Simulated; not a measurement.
BN:

```
CELL_PARAMETERS angstrom
2.55394 0.00000 0.00000
-1.27697 2.21178 0.00000
0.00000 0.00000 4.22685
ATOMIC_POSITIONS crystal
N 0.33333 0.66667 0.12528
N 0.66667 0.33333 0.62528
B 0.33333 0.66667 0.49972
B 0.66667 0.33333 0.99972
```

Measurements of this composition are mostly on another form, of space group No. 194.

Base run:

* Program: an electronic-structure code
* Functional: LDA
* Potentials or basis: all-electron LAPW, scalar-relativistic
* Cutoff: 411 eV (chosen from the basis error)
* Basis error allowed: 0.002 eV/atom
* k mesh: 12 × 12 × 6
* Occupations: fermi-dirac, width 0.05 eV
* Spin: no spin polarisation

Its results: band gap on the k mesh 4.98 eV, indirect (least direct gap 8.11 eV); pressure -13.6 GPa; largest force 0.023 eV/Å.

Problem. The run is repeated on the same cell with these changes: functional from LDA to r2SCAN. What comes out?

Solution. Band gap on the k mesh 5.74 eV, indirect (least direct gap 8.93 eV); pressure -4.7 GPa; largest force 0.025 eV/Å.

r2SCAN gives the wider gap, since meta-GGAs in the generalised Kohn-Sham scheme recover part of the derivative discontinuity.

Wall time of the runs with 4 atoms in the input: LDA band structure, 22 s; r2SCAN band structure, 25 s. They ran on 2 threads of AMD EPYC 7R43 (Zen 3). The times give a sense of scale, and aren't a controlled comparison. The hosts were shared, and the program was a development build.
